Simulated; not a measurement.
Ge: the effect of functional

Crystal: Ge.

```
CELL_PARAMETERS angstrom
3.94356 0.00000 0.00000
-1.97178 3.41522 0.00000
0.00000 0.00000 6.51019
ATOMIC_POSITIONS crystal
Ge 0.33333 0.66667 0.93710
Ge 0.66667 0.33333 0.43710
Ge 0.33333 0.66667 0.56290
Ge 0.66667 0.33333 0.06290
```

This isn't the form of Ge at room conditions, which is diamond.

The cell isn't the ideal one: volume scaled by 0.96.

Alike in all runs:

* Program: an electronic-structure code
* Task: single point
* Potentials or basis: all-electron LAPW, scalar-relativistic
* Basis error allowed: 0.002 eV/atom
* k mesh: 8 × 8 × 4
* Occupations: fermi-dirac, width 0.05 eV
* Spin: no spin polarisation

```tsv
functional	cutoff	gap on the mesh (eV)	pressure (GPa)	largest force (eV/Å)
LDA	302 eV (chosen from the basis error)	?	?	?
PBEsol	301 eV (chosen from the basis error)	none	2.9	0.02
r2SCAN	301 eV (chosen from the basis error)	0.20	3.2	0.02
```

What does the run with functional LDA give?

gap on the mesh none; pressure 0.9 GPa; largest force 0.01 eV/Å.

A k mesh can miss the band edges.

A gap of «none» marks a metal or a gap under the smearing width.

Wall-clock times with 4 atoms in the input: r2SCAN single point, 19 s on 2 threads of Arm Neoverse V2; LDA single point, 19 s on 2 threads of Arm Neoverse V2; PBEsol single point, 22 s on 2 threads of Arm Neoverse V1. The times give a sense of scale, and aren't a controlled comparison. The hosts were shared, and the program was a development build.
